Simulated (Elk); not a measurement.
# Cu (Fm-3m) in Elk: a series of runs

Runs on Cu. Level: LDA. Tasks: equation of state.

Program: Elk 11.2.3 (patched build). These are calculated values, not measurements. Logs are shortened: lines on timing, memory, paths and dates and some standing lists are left out, and cuts for length are marked.

### Step 1. The crystal as given

The structure is cubic, space group Fm-3m (No. 225). Conventional cell: a = 3.615 Å, b = 3.615 Å, c = 3.615 Å, α = 90.00°, β = 90.00°, γ = 90.00°. Around Cu (site symmetry m-3m) lie 12 Cu at 2.56 Å.

### Step 2. Equation of state, LDA, 11.10 Å³/atom (volume scaled by 0.94)

elk.in reads:

```
tasks
  0

xctype
  3

rgkmax
  10.0

gmaxvr
  20.0

lmaxapw
  10

lmaxo
  8

nrmtscf
  1.5

nxlo
  2

lorbcnd
  .true.

nempty
  8

epspot
  1e-06

epsengy
  1e-05

maxscl
  120

stype
  3

swidth
  0.001837466

tforce
  .true.

sppath
  './'

avec
  0.00000000000 3.34595265068 3.34595265068
  3.34595265068 0.00000000000 3.34595265068
  3.34595265068 3.34595265068 0.00000000000

atoms
  1
  'Cu.in'
  1
  0.0000000000 0.0000000000 0.0000000000   0.000 0.000 0.000

ngridk
  13 13 13
```

Cu.in reads:

```
 'Cu'                                       : spsymb
 'copper'                                   : spname
  -29.0000                                  : spzn
   115837.2717                              : spmass
  0.371391E-06    2.2600    42.9740    500    : rminsp, rmt, rmaxsp, nrmt
  10                                        : nstsp
   1   0   1   2.00000  T                   : nsp, lsp, ksp, occsp, spcore
   2   0   1   2.00000  T
   2   1   1   2.00000  T
   2   1   2   4.00000  T
   3   0   1   2.00000  T
   3   1   1   2.00000  F
   3   1   2   4.00000  F
   3   2   2   4.00000  F
   3   2   3   6.00000  F
   4   0   1   1.00000  F
   1                                        : apword
    0.1500   0  F                           : apwe0, apwdm, apwve
   0                                        : nlx
   5                                        : nlorb
   0   2                                    : lorbl, lorbord
    0.1500   0  F                           : lorbe0, lorbdm, lorbve
    0.1500   1  F
   1   2                                    : lorbl, lorbord
    0.1500   0  F                           : lorbe0, lorbdm, lorbve
    0.1500   1  F
   2   2                                    : lorbl, lorbord
    0.1500   0  F                           : lorbe0, lorbdm, lorbve
    0.1500   1  F
   1   2                                    : lorbl, lorbord
    0.1500   0  F                           : lorbe0, lorbdm, lorbve
   -2.6152   0  T
   2   2                                    : lorbl, lorbord
    0.1500   0  F                           : lorbe0, lorbdm, lorbve
   -0.1918   0  T
```

Potentials or basis: APW+lo converged.

The run is started by

```bash
> OMP_NUM_THREADS=2 elk
```

INFO.OUT:

```text
┌─────────────────────────┐
│ Elk code version 11.2.3 │
└─────────────────────────┘

All units are atomic (Hartree, Bohr, etc.)

┌─────────────────────────────────────────────────┐
│ Ground-state run starting from atomic densities │
└─────────────────────────────────────────────────┘

Lattice vectors :
   0.000000000       3.345952651       3.345952651
   3.345952651       0.000000000       3.345952651
   3.345952651       3.345952651       0.000000000

Reciprocal lattice vectors :
 -0.9389232250      0.9389232250      0.9389232250
  0.9389232250     -0.9389232250      0.9389232250
  0.9389232250      0.9389232250     -0.9389232250

Unit cell volume      :    74.91855086
Brillouin zone volume :    3.310931813

Muffin-tin inner radius fraction :   0.1000000000E-01

Nuclei treated as point charges

Species : 1 (Cu)
 parameters loaded from : Cu.in
 name : copper
 nuclear charge    :   -29.00000000
 electronic charge :    29.00000000
 atomic mass :    115837.2717
 muffin-tin radius :    2.260000000
 number of radial points in muffin-tin :    749
 inner part over the whole radius :   0.9985259878E-02
 number on inner part of muffin-tin    :    534
 approximate nuclear radius :   0.7406004541E-04
 number of mesh points to nuclear radius :    267
 atomic positions (lattice), magnetic fields (Cartesian) :
  1 :   0.00000000  0.00000000  0.00000000    0.00000000  0.00000000  0.00000000

Total number of atoms per unit cell :    1
Total muffin-tin volume :    48.35194256
 ratio of muffin-tin to unit cell volume :   0.6453934574

Spin treatment :
 spin-unpolarised

Number of Bravais lattice symmetries :   48
Number of crystal symmetries         :   48
Crystal has inversion symmetry
Real symmetric eigensolver will be used

k-point grid :     13    13    13
k-point offset :    0.000000000       0.000000000       0.000000000
k-point set is reduced with full crystal symmetry group
Total number of k-points :       84

Muffin-tin radius times maximum |G+k| :    10.00000000
 using average radius
Maximum |G+k| for APW functions       :    4.424778761
Maximum (1/2)|G+k|²                   :    9.789333542
Maximum |G| for potential and density :    20.00000000
Constant for pseudocharge density :   11
 order of it for each species :   18
 order of it for pair densities of each species (exact exchange by exxq0 0: 20) :   18
Radial integration step length :    1

G-vector grid sizes :     32    32    32
Number of G-vectors :    10081

Maximum angular momentum used for
 APW functions            :   10
 outer part of muffin-tin :    8
 inner part of muffin-tin :    2

Total nuclear charge    :   -29.00000000
Total core charge       :    12.00000000
Total valence charge    :    17.00000000
Total excess charge     :    0.000000000
Total electronic charge :    29.00000000

Effective Wigner radius, rₛ :   0.8512051718

Number of empty states         :      8
Total number of valence states :     17
Total number of core states    :     12

Conduction state local-orbitals added automatically
Third-order local-orbitals added for an l without core states : F
Total number of local-orbitals :    114

Exchange-correlation functional :      3     0     0
 Perdew-Wang/Ceperley-Alder, Phys. Rev. B 45, 13244 (1992)
 gradient requirement :    0
 local density approximation (LDA)

Smearing type :    3
[... 16 lines left out ...]

Energies :
 Fermi                       :     0.21995768026432
 sum of occupied eigenvalues :     -945.82365133748
 electron kinetic            :      1672.0273114191
 core electron kinetic       :      1494.6782389477
 Coulomb                     :     -3260.1351152804
 Coulomb potential           :     -2542.7785548201
 nuclear-nuclear             :     -288.09948965858
 electron-nuclear            :     -3411.1963596027
 Madelung                    :     -1988.7458378703
 xc potential                :     -75.072407936433
 exchange                    :     -61.805412513145
 correlation                 :     -2.5493481331810
 electron entropic           :    -0.92542071440680E-04
 total energy                :     -1652.4626570497

Density of states at Fermi energy :    8.061497649
 (states/Hartree/unit cell)

Estimated indirect band gap :   0.6058743065E-02
 from k-point 45 to k-point 33
Estimated direct band gap   :   0.3388117699E-01
 at k-point 33

Charges :
 core                        :    12.00000000
 valence                     :    17.00000000
 interstitial                :    1.141469967
 muffin-tins (core leakage)
  species : 1 (Cu)
   atom 1                    :    27.85853003     (  0.4085629753E-03)
 total in muffin-tins        :    27.85853003
 total calculated charge     :    28.99978608
 total charge                :    29.00000000
 error                       :   0.2139244861E-03

┌─────────────────┐
│ Loop number : 2 │
└─────────────────┘

Energies :
 Fermi                       :     0.21870264687073
 sum of occupied eigenvalues :     -945.91193477070
 electron kinetic            :      1672.9255127739
 core electron kinetic       :      1495.1123694962
 Coulomb                     :     -3260.4869393422
 Coulomb potential           :     -2542.6145875122
 nuclear-nuclear             :     -288.09948965858
 electron-nuclear            :     -3412.0645511793
 Madelung                    :     -1989.1796455861
 xc potential                :     -76.222860032368
 exchange                    :     -61.835174772375
 correlation                 :     -2.5501424553702
 electron entropic           :    -0.92731348176711E-04
 total energy                :     -1651.9468365275

Density of states at Fermi energy :    8.123290009
 (states/Hartree/unit cell)

Estimated indirect band gap :   0.5625128907E-02
 from k-point 45 to k-point 33
Estimated direct band gap   :   0.3466471083E-01
 at k-point 33

Charges :
 core                        :    12.00000000
 valence                     :    17.00000000
 interstitial                :    1.132830591
 muffin-tins (core leakage)
  species : 1 (Cu)
   atom 1                    :    27.86716941     (  0.4066253353E-03)
 total in muffin-tins        :    27.86716941
 total calculated charge     :    28.99978732
 total charge                :    29.00000000
 error                       :   0.2126786570E-03

RMS change in Kohn-Sham potential (target) :   0.3500126333     (  0.1000000000E-05)
Absolute change in total energy (target)   :   0.5158205222     (  0.1000000000E-04)

[... 12 loops left out; their totals and residuals stand in TOTENERGY.OUT and RMSDVS.OUT ...]

┌──────────────────┐
│ Loop number : 15 │
└──────────────────┘

Energies :
 Fermi                       :     0.30720890677948
 sum of occupied eigenvalues :     -944.50414712025
 electron kinetic            :      1680.0491684376
 core electron kinetic       :      1494.8027332634
 Coulomb                     :     -3267.4820805624
 Coulomb potential           :     -2538.4213166376
 nuclear-nuclear             :     -288.09948965858
 electron-nuclear            :     -3430.3193988581
 Madelung                    :     -1998.2714222436
 xc potential                :     -86.131998920187
 exchange                    :     -62.483073599250
 correlation                 :     -2.5679281432623
 electron entropic           :    -0.97552001186129E-04
 total energy                :     -1652.4840114194

Density of states at Fermi energy :    8.642154848
 (states/Hartree/unit cell)

Estimated indirect band gap :   0.7081236685E-02
 from k-point 33 to k-point 40
Estimated direct band gap   :   0.6677081686E-01
 at k-point 40

Charges :
 core                        :    12.00000000
 valence                     :    17.00000000
 interstitial                :   0.9357800788
 muffin-tins (core leakage)
  species : 1 (Cu)
   atom 1                    :    28.06421992     (  0.3636113082E-03)
 total in muffin-tins        :    28.06421992
 total calculated charge     :    28.99981616
 total charge                :    29.00000000
 error                       :   0.1838446759E-03

RMS change in Kohn-Sham potential (target) :   0.4704824763E-07 (  0.1000000000E-05)
Absolute change in total energy (target)   :   0.1407542641E-05 (  0.1000000000E-04)

Convergence targets achieved

┌──────────────────┐
│ Loop number : 16 │
└──────────────────┘

Energies :
 Fermi                       :     0.30720887352946
 sum of occupied eigenvalues :     -944.50414810790
 electron kinetic            :      1680.0491679951
 core electron kinetic       :      1494.8027328790
 Coulomb                     :     -3267.4820810371
 Coulomb potential           :     -2538.4213165516
 nuclear-nuclear             :     -288.09948965858
 electron-nuclear            :     -3430.3193999285
 Madelung                    :     -1998.2714227613
 xc potential                :     -86.131999551466
 exchange                    :     -62.483073634823
 correlation                 :     -2.5679281440563
 electron entropic           :    -0.97552002827132E-04
 total energy                :     -1652.4840123729

Density of states at Fermi energy :    8.642155048
 (states/Hartree/unit cell)

Estimated indirect band gap :   0.7081236577E-02
 from k-point 33 to k-point 40
Estimated direct band gap   :   0.6677081632E-01
 at k-point 40

Charges :
 core                        :    12.00000000
 valence                     :    17.00000000
 interstitial                :   0.9357800860
 muffin-tins (core leakage)
  species : 1 (Cu)
   atom 1                    :    28.06421991     (  0.3636113013E-03)
 total in muffin-tins        :    28.06421991
 total calculated charge     :    28.99981616
 total charge                :    29.00000000
 error                       :   0.1838446724E-03

┌──────────────────────────────┐
│ Self-consistent loop stopped │
└──────────────────────────────┘

Warning : core states of species 1 leak from the muffin-tin :   0.3636113013E-03

Wrote STATE.OUT

Forces :
 species :    1 (Cu)
  atom :    1
   Hellmann-Feynman          :    -0.00000000    0.00000000    0.00000000
   IBS                       :     0.00000000    0.00000000   -0.00000000
   total force               :     0.00000000    0.00000000    0.00000000
   total magnitude           :     0.00000000
```

It took 14 s on 2 threads of Arm Neoverse V2, shared host; peak memory 0.08 GiB.

What came out:

* Free energy: -44966.3807 eV
* Band gap on the k mesh: none (metal or under the smearing width)
* Density of states at the Fermi level: 0.32 states/eV per cell

Caveat: some core charge leaks from the spheres.

### Step 3. Equation of state, LDA, 11.34 Å³/atom (volume scaled by 0.96)

elk.in, as its differences from that of step 2:

```diff
@@ -52,5 +52,5 @@
 avec
-  0.00000000000 3.34595265068 3.34595265068
-  3.34595265068 0.00000000000 3.34595265068
-  3.34595265068 3.34595265068 0.00000000000
+  0.00000000000 3.36951647381 3.36951647381
+  3.36951647381 0.00000000000 3.36951647381
+  3.36951647381 3.36951647381 0.00000000000
```

Cu.in is that of step 2.

Potentials or basis: APW+lo converged.

The run is started by

```bash
> OMP_NUM_THREADS=2 elk
```

Run time: 14 s. Hardware: 2 threads of Arm Neoverse V2, shared host; peak memory 0.07 GiB.

The run converged. Its results:

* Free energy: -44966.3727 eV
* Band gap on the k mesh: none (metal or under the smearing width)
* Density of states at the Fermi level: 0.31 states/eV per cell

Caveat: some core charge leaks from the spheres.

### Step 4. Equation of state, LDA, 11.57 Å³/atom (volume scaled by 0.98)

elk.in, as its differences from that of step 3:

```diff
@@ -52,5 +52,5 @@
 avec
-  0.00000000000 3.36951647381 3.36951647381
-  3.36951647381 0.00000000000 3.36951647381
-  3.36951647381 3.36951647381 0.00000000000
+  0.00000000000 3.39275525289 3.39275525289
+  3.39275525289 0.00000000000 3.39275525289
+  3.39275525289 3.39275525289 0.00000000000
```

Cu.in is that of step 3.

The run is started by

```bash
> OMP_NUM_THREADS=2 elk
```

It took 14 s on 2 threads of Arm Neoverse V2, shared host; peak memory 0.08 GiB.

It converged, with:

* Free energy: -44966.3599 eV
* Band gap on the k mesh: none (metal or under the smearing width)
* Density of states at the Fermi level: 0.31 states/eV per cell

Caveat: some core charge leaks from the spheres.

### Step 5. Equation of state, LDA, 11.81 Å³/atom

elk.in, as its differences from that of step 4:

```diff
@@ -52,5 +52,5 @@
 avec
-  0.00000000000 3.39275525289 3.39275525289
-  3.39275525289 0.00000000000 3.39275525289
-  3.39275525289 3.39275525289 0.00000000000
+  0.00000000000 3.41567997026 3.41567997026
+  3.41567997026 0.00000000000 3.41567997026
+  3.41567997026 3.41567997026 0.00000000000
```

Cu.in is that of step 4.

The run is started by

```bash
> OMP_NUM_THREADS=2 elk
```

Wall time 14 s (2 threads of Arm Neoverse V2, shared host); peak memory 0.08 GiB.

The run converged. Its results:

```yaml
Free_energy: -44966.3430 eV
Band_gap_on_the_k_mesh: none (metal or under the smearing width)
Density_of_states_at_the_Fermi_level: 0.31 states/eV per cell
```

Caveat: some core charge leaks from the spheres.

### Step 6. Equation of state, LDA, 12.05 Å³/atom (volume scaled by 1.02)

elk.in, as its differences from that of step 5:

```diff
@@ -52,5 +52,5 @@
 avec
-  0.00000000000 3.41567997026 3.41567997026
-  3.41567997026 0.00000000000 3.41567997026
-  3.41567997026 3.41567997026 0.00000000000
+  0.00000000000 3.43830102660 3.43830102660
+  3.43830102660 0.00000000000 3.43830102660
+  3.43830102660 3.43830102660 0.00000000000
```

Cu.in is that of step 5.

Potentials or basis: APW+lo converged.

The run is started by

```bash
> OMP_NUM_THREADS=2 elk
```

Wall time 14 s (2 threads of Arm Neoverse V2, shared host); peak memory 0.08 GiB.

The run converged. Its results:

- Free energy: -44966.3225 eV
- Band gap on the k mesh: none (metal or under the smearing width)
- Density of states at the Fermi level: 0.31 states/eV per cell

Caveat: some core charge leaks from the spheres.

### Step 7. Equation of state, LDA, 12.28 Å³/atom (volume scaled by 1.04)

elk.in, as its differences from that of step 6:

```diff
@@ -52,5 +52,5 @@
 avec
-  0.00000000000 3.43830102660 3.43830102660
-  3.43830102660 0.00000000000 3.43830102660
-  3.43830102660 3.43830102660 0.00000000000
+  0.00000000000 3.46062828230 3.46062828230
+  3.46062828230 0.00000000000 3.46062828230
+  3.46062828230 3.46062828230 0.00000000000
```

Cu.in is that of step 6.

The run is started by

```bash
> OMP_NUM_THREADS=2 elk
```

It took 15 s on 2 threads of Arm Neoverse V2, shared host; peak memory 0.08 GiB.

The run converged. Its results:

```yaml
Free_energy: -44966.2988 eV
Band_gap_on_the_k_mesh: none (metal or under the smearing width)
Density_of_states_at_the_Fermi_level: 0.31 states/eV per cell
```

Caveat: some core charge leaks from the spheres.

### Step 8. Equation of state, LDA, 12.52 Å³/atom (volume scaled by 1.06)

elk.in, as its differences from that of step 7:

```diff
@@ -52,5 +52,5 @@
 avec
-  0.00000000000 3.46062828230 3.46062828230
-  3.46062828230 0.00000000000 3.46062828230
-  3.46062828230 3.46062828230 0.00000000000
+  0.00000000000 3.48267109492 3.48267109492
+  3.48267109492 0.00000000000 3.48267109492
+  3.48267109492 3.48267109492 0.00000000000
```

Cu.in is that of step 7.

The run is started by

```bash
> OMP_NUM_THREADS=2 elk
```

Run time: 15 s. Hardware: 2 threads of Arm Neoverse V2, shared host; peak memory 0.08 GiB.

It converged, with:

```
Free energy                          : -44966.2724 eV
Band gap on the k mesh               : none (metal or under the smearing width)
Density of states at the Fermi level : 0.32 states/eV per cell
```

Caveat: some core charge leaks from the spheres.

### Step 9. Equation of state, LDA

Potentials or basis: APW+lo converged.

No new run: the results of the series are fitted here.

Results:

```yaml
Equilibrium_volume: "10.87 Å³/atom (rough: see the caveat)"
Bulk_modulus: 189 GPa (rough)
```

Energy against volume, from the lowest point:
```csv
volume (Å³/atom),energy (meV/atom)
11.102,0.00
11.338,8.05
11.574,20.84
11.810,37.74
12.047,58.23
12.283,81.91
12.519,108.37
```

Caveat: the minimum lies near or beyond the end of the volumes run.
